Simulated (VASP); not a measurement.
Runs of VASP 6.6.1 on TaRu. The cell holds a slab with vacuum, 8 atoms: a = 3.187 Å, b = 3.187 Å, c = 26.154 Å, α = 90.00°, β = 90.00°, γ = 90.00°. 

```tsv
task	level	potentials or basis	U	k mesh for the DOS	occupations for the DOS	further INCAR settings	gap on the mesh (eV)	largest force (eV/Å)	work function (eV)
work function	LDA	VASP PAW LDA potentials, release 64 (Ta_pv, Ru_pv)	-	-	-	ALGO = Fast; EDIFF = 1e-06	none	(a)	4.46
work function	PW91	VASP PAW PBE potentials, release 64 (Ta_pv, Ru_pv)	-	-	-	ALGO = Fast; EDIFF = 1e-06	none	2.78	4.12
work function	BLYP	VASP PAW PBE potentials, release 64 (Ta_pv, Ru_pv)	-	-	-	ALGO = Fast; EDIFF = 1e-06	none	2.88	(b)
work function	revPBE	VASP PAW PBE potentials, release 64 (Ta_pv, Ru_pv)	-	-	-	ALGO = Fast; EDIFF = 1e-06	none	2.71	3.90
work function	PBEsol	VASP PAW PBE potentials, release 64 (Ta_pv, Ru_pv)	-	-	-	ALGO = Fast; EDIFF = 1e-06	none	3.25	4.18
work function	RPBE	VASP PAW PBE potentials, release 64 (Ta_pv, Ru_pv)	-	-	-	ALGO = Fast; EDIFF = 1e-06	none	2.72	3.88
work function	PBE	VASP PAW PBE potentials, release 64 (Ta_pv, Ru_pv)	-	-	-	ALGO = Fast; EDIFF = 1e-06	none	2.80	4.07
```

Alike in all rows: no spin polarisation; cell as given; k mesh 6 × 6 × 1; cutoff (eV) 520; smearing fermi-dirac 0.05 eV.

Fill in the values left out.

(a) 3.53; (b) 3.87.

Caveats: the PAW data sets were made with another functional, which shifts forces and pressure a little (some runs).

A k mesh can miss the band edges, and the runs leave out spin-orbit coupling on Ru, Ta.

A gap of «none» marks a metal or a gap under the smearing width.

Not every run made on this cell is shown here.

Run times: 7 timed runs behind this took 4.5 to 11 min of wall time each (median 5.2 min), on one MPI rank of AMD EPYC 9R45 (Zen 5). Launch command: `mpirun -np 1 vasp_std > vasp.out`. The hosts were shared with other jobs, which can slow a run.
